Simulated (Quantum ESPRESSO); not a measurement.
# HfRu (Pm-3m) in Quantum ESPRESSO: equation of state

How stiff is HfRu in PBE, and what volume does it want? The cell is scaled to several volumes.

Everything below comes from runs of Quantum ESPRESSO 7.5. Logs are shortened: lines on timing, memory, paths and dates and some standing lists are left out, and cuts for length are marked.

## 1. Starting point

Symmetry: Pm-3m, No. 221, cubic system. Conventional cell: a = 3.233 Å, b = 3.233 Å, c = 3.233 Å, α = 90.00°, β = 90.00°, γ = 90.00°. Hf (site symmetry m-3m) has 8 Ru at 2.80 Å as nearest neighbours. Ru (site symmetry m-3m) has 8 Hf at 2.80 Å as nearest neighbours.

## 2. Single point, PBE, 15.88 Å³/atom

pw.in

```
&CONTROL
  calculation = 'scf'
  prefix = 'pwscf'
  outdir = './tmp'
  pseudo_dir = './pseudo'
  tprnfor = .true.
  tstress = .true.
  disk_io = 'nowf'
/
&SYSTEM
  ibrav = 0
  nat = 2
  ntyp = 2
  ecutwfc = 60
  nbnd = 21
  occupations = 'smearing'
  smearing = 'fd'
  degauss = 0.00367493
/
&ELECTRONS
  conv_thr = 4d-10
  electron_maxstep = 120
  mixing_beta = 0.5
/
ATOMIC_SPECIES
Hf   178.4900 Hf-sp.oncvpsp.upf
Ru   101.0700 Ru_ONCV_PBE-1.0.oncvpsp.upf
CELL_PARAMETERS angstrom
   3.1670018895    0.0000000000    0.0000000000
   0.0000000000    3.1670018895    0.0000000000
   0.0000000000    0.0000000000    3.1670018895
ATOMIC_POSITIONS crystal
Hf     0.0000000000    0.0000000000    0.0000000000
Ru     0.5000000000    0.5000000000    0.5000000000
K_POINTS automatic
8 8 8 0 0 0
```

Potentials or basis: SSSP 1.3 efficiency PBE.

Started as:

```bash
> OMP_NUM_THREADS=1 pw.x -in pw.in > pw.out
```

pw.out:

```text
This program is part of the open-source Quantum ESPRESSO suite
     for quantum simulation of materials; please cite
[... 9 lines left out ...]
     --------------------
     sticks:   dense  smooth     PW     G-vecs:    dense   smooth      PW
     Sum         673     673    213                13397    13397    2325

     Using Slab Decomposition

     bravais-lattice index     =            0
     lattice parameter (alat)  =       5.9848  a.u.
     unit-cell volume          =     214.3589 (a.u.)^3
     number of atoms/cell      =            2
     number of atomic types    =            2
     number of electrons       =        28.00
     number of Kohn-Sham states=           21
     kinetic-energy cutoff     =      60.0000  Ry
     charge density cutoff     =     240.0000  Ry
     scf convergence threshold =      4.0E-10
     mixing beta               =       0.5000
     number of iterations used =            8  plain     mixing
     Exchange-correlation= PBE
                           (   1   4   3   4   0   0   0)

     celldm(1)=   5.984766  celldm(2)=   0.000000  celldm(3)=   0.000000
     celldm(4)=   0.000000  celldm(5)=   0.000000  celldm(6)=   0.000000

     crystal axes: (cart. coord. in units of alat)
               a(1) = (   1.000000   0.000000   0.000000 )
               a(2) = (   0.000000   1.000000   0.000000 )
               a(3) = (   0.000000   0.000000   1.000000 )

     reciprocal axes: (cart. coord. in units 2 pi/alat)
               b(1) = (  1.000000  0.000000  0.000000 )
               b(2) = (  0.000000  1.000000  0.000000 )
               b(3) = (  0.000000  0.000000  1.000000 )

     PseudoPot. # 1 for Hf read from file:
     Hf-sp.oncvpsp.upf
     Pseudo is Norm-conserving + core correction, Zval = 12.0
     Generated using ONCVPSP code by D. R. Hamann
     Using radial grid of 1656 points,  8 beta functions with:
                l(1) =   0
                l(2) =   0
                l(3) =   1
                l(4) =   1
                l(5) =   2
                l(6) =   2
                l(7) =   3
                l(8) =   3

     PseudoPot. # 2 for Ru read from file:
     Ru_ONCV_PBE-1.0.oncvpsp.upf
     Pseudo is Norm-conserving, Zval = 16.0
     Generated using ONCVPSP code by D. R. Hamann
     Using radial grid of 1458 points,  6 beta functions with:
                l(1) =   0
                l(2) =   0
                l(3) =   1
                l(4) =   1
                l(5) =   2
                l(6) =   2

     atomic species   valence    mass     pseudopotential
     Hf               12.00   178.49000     Hf( 1.00)
     Ru               16.00   101.07000     Ru( 1.00)

     48 Sym. Ops., with inversion, found

   Cartesian axes

     site n.     atom                  positions (alat units)
         1        Hf     tau(   1) = (   0.0000000   0.0000000   0.0000000  )
         2        Ru     tau(   2) = (   0.5000000   0.5000000   0.5000000  )

     number of k points=    35  Fermi-Dirac smearing, width (Ry)=  0.0037
                       cart. coord. in units 2pi/alat
        k(    1) = (   0.0000000   0.0000000   0.0000000), wk =   0.0039062
        k(    2) = (   0.0000000   0.0000000   0.1250000), wk =   0.0234375
        k(    3) = (   0.0000000   0.0000000   0.2500000), wk =   0.0234375
        k(    4) = (   0.0000000   0.0000000   0.3750000), wk =   0.0234375
        k(    5) = (   0.0000000   0.0000000  -0.5000000), wk =   0.0117188
        k(    6) = (   0.0000000   0.1250000   0.1250000), wk =   0.0468750
[... 27 lines left out ...]
        k(   34) = (   0.3750000  -0.5000000  -0.5000000), wk =   0.0234375
        k(   35) = (  -0.5000000  -0.5000000  -0.5000000), wk =   0.0039062

     Dense  grid:    13397 G-vectors     FFT dimensions: (  30,  30,  30)

     Initial potential from superposition of free atoms

     starting charge      27.9976, renormalised to      28.0000
     Starting wfcs are   20 randomized atomic wfcs +    1 random wfcs

     Self-consistent Calculation

     iteration #  1     ecut=    60.00 Ry     beta= 0.50
     Davidson diagonalization with overlap
     ethr =  1.00E-02,  avg # of iterations =  3.3

     total energy              =    -301.34929513 Ry
     estimated scf accuracy    <       0.28218201 Ry

     iteration #  2     ecut=    60.00 Ry     beta= 0.50
     Davidson diagonalization with overlap
     ethr =  1.01E-03,  avg # of iterations =  2.1

     total energy              =    -301.34657813 Ry
     estimated scf accuracy    <       1.02008375 Ry

     iteration #  3     ecut=    60.00 Ry     beta= 0.50
     Davidson diagonalization with overlap
     ethr =  1.01E-03,  avg # of iterations =  2.0
[... 29 lines left out ...]
     total energy              =    -301.48019046 Ry
     estimated scf accuracy    <       0.00000112 Ry

     iteration #  8     ecut=    60.00 Ry     beta= 0.50
     Davidson diagonalization with overlap
     ethr =  3.99E-09,  avg # of iterations =  2.9

     total energy              =    -301.48019069 Ry
     estimated scf accuracy    <       0.00000025 Ry

     iteration #  9     ecut=    60.00 Ry     beta= 0.50
     Davidson diagonalization with overlap
     ethr =  8.89E-10,  avg # of iterations =  2.1

     End of self-consistent calculation

          k = 0.0000 0.0000 0.0000 (  1743 PWs)   bands (ev):

   -51.8403 -40.8868 -21.8256 -21.8256 -21.8256  -9.4112  -9.4112  -9.4112
    12.7668  15.5135  15.5135  19.1027  19.1027  19.1027  23.0974  23.0974
    26.9643  26.9643  26.9643  29.8468  29.8468

          k = 0.0000 0.0000 0.1250 (  1691 PWs)   bands (ev):

   -51.8391 -40.8842 -21.8401 -21.8233 -21.8233  -9.4871  -9.4101  -9.4101
    13.1310  15.6842  15.7895  19.0646  19.0646  19.2007  22.6764  23.2341
    25.6909  25.6909  26.7268  28.8926  31.4610

          k = 0.0000 0.0000 0.2500 (  1687 PWs)   bands (ev):

   -51.8362 -40.8781 -21.8749 -21.8178 -21.8178  -9.6662  -9.4073  -9.4073
    14.1305  16.1736  16.4602  18.9975  18.9975  19.4581  21.6339  23.3684
    24.0170  24.0170  26.1488  27.3914  34.1315
[... 55 lines left out ...]
          k = 0.0000 0.3750 0.3750 (  1670 PWs)   bands (ev):

   -51.8271 -40.8532 -21.9186 -21.9123 -21.8015  -9.7656  -9.7398  -9.3661
    15.5092  15.9474  17.6675  18.0278  19.3989  20.1526  22.1722  23.0687
    23.1942  25.6072  26.8929  27.7570  31.9687

          k = 0.0000 0.3750-0.5000 (  1676 PWs)   bands (ev):

   -51.8260 -40.8500 -21.9330 -21.9165 -21.7996  -9.8101  -9.7378  -9.3595
    15.5029  15.7043  17.6366  17.6712  19.8872  21.4027  21.5063  23.2145
    23.4069  26.3225  26.7438  27.5226  31.7620

          k = 0.0000-0.5000-0.5000 (  1652 PWs)   bands (ev):

   -51.8250 -40.8466 -21.9346 -21.9346 -21.7978  -9.7929  -9.7929  -9.3519
    15.3315  15.5081  17.4494  17.4494  20.9225  21.7118  22.3351  22.3351
    23.8993  26.9465  26.9465  27.3774  31.5896

          k = 0.1250 0.1250 0.1250 (  1692 PWs)   bands (ev):

   -51.8368 -40.8788 -21.8391 -21.8391 -21.8317  -9.5001  -9.4692  -9.4692
    13.7983  16.1616  16.1616  18.7594  18.7594  19.5171  22.8838  22.8838
    23.6401  25.6153  25.6153  31.2888  31.4573

          k = 0.1250 0.1250 0.2500 (  1680 PWs)   bands (ev):

   -51.8340 -40.8722 -21.8744 -21.8331 -21.8311  -9.6506  -9.4702  -9.4673
    14.6643  16.5505  16.8185  18.5363  18.5853  19.3452  22.2671  22.9908
    23.4165  23.9987  25.7719  29.5317  32.6154

          k = 0.1250 0.1250 0.3750 (  1693 PWs)   bands (ev):
[... 29 lines left out ...]
          k = 0.1250 0.3750 0.3750 (  1673 PWs)   bands (ev):

   -51.8260 -40.8500 -21.9152 -21.9103 -21.8184  -9.7614  -9.7416  -9.4330
    15.8519  16.2438  17.6311  17.8924  19.3230  19.7956  22.1608  22.7941
    23.5190  26.1668  26.2085  29.0570  31.8612

          k = 0.1250 0.3750-0.5000 (  1684 PWs)   bands (ev):

   -51.8250 -40.8468 -21.9301 -21.9132 -21.8164  -9.8097  -9.7391  -9.4273
    15.8186  16.0279  17.6039  17.6223  19.7595  20.9705  21.5136  22.6756
    23.7170  26.6076  27.1600  28.2154  31.7606

          k = 0.1250-0.5000-0.5000 (  1680 PWs)   bands (ev):

   -51.8239 -40.8435 -21.9310 -21.9310 -21.8144  -9.7955  -9.7955  -9.4214
    15.6712  15.8458  17.4394  17.4394  20.9345  21.6831  21.6831  21.7238
    24.1707  27.4115  27.6975  27.6975  31.3508

          k = 0.2500 0.2500 0.2500 (  1677 PWs)   bands (ev):

   -51.8287 -40.8575 -21.8701 -21.8701 -21.8655  -9.6241  -9.6089  -9.6089
    16.0903  17.5871  17.5871  17.9321  17.9759  17.9759  23.0397  23.0397
    24.2582  24.2582  24.6388  31.5712  32.7004

          k = 0.2500 0.2500 0.3750 (  1676 PWs)   bands (ev):

   -51.8260 -40.8501 -21.9091 -21.8668 -21.8630  -9.7652  -9.6097  -9.5897
    16.5209  17.2328  17.6768  17.8507  18.1525  18.7545  22.4329  22.6643
    23.6235  25.4561  26.0375  30.5477  32.0615

          k = 0.2500 0.2500-0.5000 (  1690 PWs)   bands (ev):

   -51.8249 -40.8470 -21.9257 -21.8667 -21.8601  -9.8264  -9.6101  -9.5778
    16.5111  16.9924  17.7031  17.8146  18.4706  19.6308  21.5921  22.4541
    23.4736  26.1992  27.4481  28.8153  32.7454

          k = 0.2500 0.3750 0.3750 (  1677 PWs)   bands (ev):

   -51.8235 -40.8424 -21.9071 -21.9056 -21.8592  -9.7515  -9.7460  -9.5910
    16.6124  17.0069  17.5851  17.8361  18.9857  19.0621  22.1678  22.2186
    24.4824  25.9169  27.2015  30.8399  31.5135

          k = 0.2500 0.3750-0.5000 (  1672 PWs)   bands (ev):

   -51.8224 -40.8392 -21.9233 -21.9053 -21.8568  -9.8088  -9.7425  -9.5874
    16.5328  16.8616  17.6179  17.6463  19.2897  20.1027  21.4074  22.0993
    24.6348  26.6407  28.6501  29.2182  31.6911

          k = 0.2500-0.5000-0.5000 (  1672 PWs)   bands (ev):

   -51.8213 -40.8359 -21.9224 -21.9224 -21.8542  -9.8016  -9.8016  -9.5858
    16.5152  16.7916  17.4618  17.4618  20.4758  20.4758  20.9637  21.6848
    25.0243  27.4953  29.1891  29.1891  30.9923

          k = 0.3750 0.3750 0.3750 (  1685 PWs)   bands (ev):

   -51.8209 -40.8347 -21.9017 -21.8989 -21.8989  -9.7505  -9.7505  -9.7357
    16.9399  17.6391  17.6391  18.4977  18.6419  18.6419  21.8090  21.8090
    25.9383  25.9383  28.1500  30.6189  32.4155

          k = 0.3750 0.3750-0.5000 (  1678 PWs)   bands (ev):

   -51.8198 -40.8315 -21.9165 -21.8987 -21.8954  -9.8081  -9.7524  -9.7364
    17.0923  17.3886  17.7409  18.3719  18.7157  19.4987  21.2356  21.6844
    25.9758  26.8998  29.6061  29.6630  30.2643

          k = 0.3750-0.5000-0.5000 (  1680 PWs)   bands (ev):

   -51.8188 -40.8283 -21.9137 -21.9137 -21.8938  -9.8078  -9.8078  -9.7455
    17.3905  17.6046  17.6046  18.0916  19.4167  19.4167  20.9932  21.3930
    26.4774  27.5811  29.0990  30.3330  30.6317

          k =-0.5000-0.5000-0.5000 (  1640 PWs)   bands (ev):

   -51.8177 -40.8252 -21.9101 -21.9101 -21.9101  -9.8104  -9.8104  -9.8104
    17.7604  17.7604  17.7604  18.9266  18.9266  18.9266  21.0055  21.0055
    27.6173  27.6173  28.3579  30.5751  31.3123

     the Fermi energy is    20.9859 ev

!    total energy              =    -301.48019073 Ry
     estimated scf accuracy    <          2.6E-10 Ry
     smearing contrib. (-TS)   =      -0.00064175 Ry
     internal energy E=F+TS    =    -301.47954898 Ry

     The total energy is F=E-TS. E is the sum of the following terms:
     one-electron contribution =     -56.16881573 Ry
     hartree contribution      =      44.38065387 Ry
     xc contribution           =     -48.60220259 Ry
     ewald contribution        =    -241.08918454 Ry

     convergence has been achieved in   9 iterations

     Forces acting on atoms (cartesian axes, Ry/au):

     atom    1 type  1   force =     0.00000000    0.00000000    0.00000000
     atom    2 type  2   force =     0.00000000    0.00000000    0.00000000

     Total force =     0.000000     Total SCF correction =     0.000000

     Computing stress (Cartesian axis) and pressure

          total   stress  (Ry/bohr**3)                   (kbar)     P=      169.32
   0.00115102   0.00000000   0.00000000          169.32        0.00        0.00
   0.00000000   0.00115102   0.00000000            0.00      169.32        0.00
   0.00000000   0.00000000   0.00115102            0.00        0.00      169.32

=------------------------------------------------------------------------------=
   JOB DONE.
=------------------------------------------------------------------------------=
```

Wall time 15 s (1 thread of Arm Neoverse V1, shared host); peak memory 0.06 GiB.

Results:

* Free energy: -4101.8470 eV
* Pressure: 16.9 GPa
* Band gap on the k mesh: none (metal or under the smearing width)

## 3. Single point, PBE, 16.22 Å³/atom

Edit pw.in of step 2 so:

```diff
@@ -28,5 +28,5 @@
 CELL_PARAMETERS angstrom
-   3.1670018895    0.0000000000    0.0000000000
-   0.0000000000    3.1670018895    0.0000000000
-   0.0000000000    0.0000000000    3.1670018895
+   3.1893054545    0.0000000000    0.0000000000
+   0.0000000000    3.1893054545    0.0000000000
+   0.0000000000    0.0000000000    3.1893054545
 ATOMIC_POSITIONS crystal
```

Potentials or basis: SSSP 1.3 efficiency PBE.

Started as:

```bash
> OMP_NUM_THREADS=1 pw.x -in pw.in > pw.out
```

Run time: 17 s. Hardware: 1 thread of Arm Neoverse V1, shared host; peak memory 0.06 GiB.

It converged, with:

- Free energy: -4101.9074 eV
- Pressure: 11.6 GPa
- Band gap on the k mesh: none (metal or under the smearing width)

## 4. Single point, PBE, 16.56 Å³/atom

Edit pw.in of step 3 so:

```diff
@@ -28,5 +28,5 @@
 CELL_PARAMETERS angstrom
-   3.1893054545    0.0000000000    0.0000000000
-   0.0000000000    3.1893054545    0.0000000000
-   0.0000000000    0.0000000000    3.1893054545
+   3.2113013596    0.0000000000    0.0000000000
+   0.0000000000    3.2113013596    0.0000000000
+   0.0000000000    0.0000000000    3.2113013596
 ATOMIC_POSITIONS crystal
```

Started as:

```bash
> OMP_NUM_THREADS=1 pw.x -in pw.in > pw.out
```

It took 18 s on 1 thread of Arm Neoverse V1, shared host; peak memory 0.06 GiB.

It converged, with:

* Free energy: -4101.9466 eV
* Pressure: 6.8 GPa
* Band gap on the k mesh: none (metal or under the smearing width)

## 5. Single point, PBE, 16.90 Å³/atom

Edit pw.in of step 4 so:

```diff
@@ -28,5 +28,5 @@
 CELL_PARAMETERS angstrom
-   3.2113013596    0.0000000000    0.0000000000
-   0.0000000000    3.2113013596    0.0000000000
-   0.0000000000    0.0000000000    3.2113013596
+   3.2330000000    0.0000000000    0.0000000000
+   0.0000000000    3.2330000000    0.0000000000
+   0.0000000000    0.0000000000    3.2330000000
 ATOMIC_POSITIONS crystal
```

Started as:

```bash
> OMP_NUM_THREADS=1 pw.x -in pw.in > pw.out
```

It took 15 s on 1 thread of Arm Neoverse V1, shared host; peak memory 0.06 GiB.

The run converged. Its results:

| Quantity | Value |
| --- | --- |
| Free energy | -4101.9662 eV |
| Pressure | 2.4 GPa |
| Band gap on the k mesh | none (metal or under the smearing width) |

## 6. Single point, PBE, 17.23 Å³/atom

Edit pw.in of step 5 so:

```diff
@@ -28,5 +28,5 @@
 CELL_PARAMETERS angstrom
-   3.2330000000    0.0000000000    0.0000000000
-   0.0000000000    3.2330000000    0.0000000000
-   0.0000000000    0.0000000000    3.2330000000
+   3.2544112200    0.0000000000    0.0000000000
+   0.0000000000    3.2544112200    0.0000000000
+   0.0000000000    0.0000000000    3.2544112200
 ATOMIC_POSITIONS crystal
```

Potentials or basis: SSSP 1.3 efficiency PBE.

Started as:

```bash
> OMP_NUM_THREADS=1 pw.x -in pw.in > pw.out
```

Run time: 15 s. Hardware: 1 thread of Arm Neoverse V1, shared host; peak memory 0.06 GiB.

The run converged. Its results:

```yaml
Free_energy: -4101.9682 eV
Pressure: -1.5 GPa
Band_gap_on_the_k_mesh: none (metal or under the smearing width)
```

## 7. Single point, PBE, 17.57 Å³/atom

Edit pw.in of step 6 so:

```diff
@@ -28,5 +28,5 @@
 CELL_PARAMETERS angstrom
-   3.2544112200    0.0000000000    0.0000000000
-   0.0000000000    3.2544112200    0.0000000000
-   0.0000000000    0.0000000000    3.2544112200
+   3.2755443526    0.0000000000    0.0000000000
+   0.0000000000    3.2755443526    0.0000000000
+   0.0000000000    0.0000000000    3.2755443526
 ATOMIC_POSITIONS crystal
```

Started as:

```bash
> OMP_NUM_THREADS=1 pw.x -in pw.in > pw.out
```

It took 16 s on 1 thread of Arm Neoverse V1, shared host; peak memory 0.07 GiB.

The run converged. Its results:

```
Free energy            : -4101.9543 eV
Pressure               : -5.1 GPa
Band gap on the k mesh : none (metal or under the smearing width)
```

(Part 1 of 2 ends here.)
